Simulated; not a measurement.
**TiSi: the effect of functional**

Crystal: TiSi.

```
Ti Si
1.0
     3.74761    0.00000    0.00000
     0.00000    1.78228    2.11057
     0.00000   -1.78228    2.11057
Ti Si
1 1
Direct
  0.00000 0.04484 0.04484
  0.50000 0.55666 0.55666
```

The cell comes from a database or a generator and needn't be the stable form of this composition.

The cell isn't the ideal one: volume scaled by 0.96.

Alike in all runs:

| Item | Value |
| --- | --- |
| Program | unnamed code |
| Task | single point |
| Potentials or basis | built-in PAW |
| k mesh | 7 × 10 × 10 |
| Occupations | fermi-dirac, width 0.05 eV |
| Spin | no spin polarisation |

```csv
functional,cutoff,pressure (GPa),largest force (eV/Å)
LDA,420 eV (not typed: the program's choice for these potentials),-2.6,0.05
PBEsol,420 eV (not typed: the program's choice for these potentials),1.3,0.05
r2SCAN,500 eV (not typed: the program's choice for these potentials),?,?
```

What does the run with functional r2SCAN give?

Pressure 4.1 GPa; largest force 0.06 eV/Å.

Caveats: the PAW data sets come from PBE, with cores solved anew for the run's functional, which leaves a small shift of forces and pressure.

Wall-clock times with 2 atoms in the input: LDA single point, 7.5 s; PBEsol single point, 7.7 s; r2SCAN single point, 13 s. They ran on 2 threads of Intel Xeon at 2.5 GHz (Skylake/Cascade Lake). The times give a sense of scale, and aren't a controlled comparison. The hosts were shared, and the program was a development build.
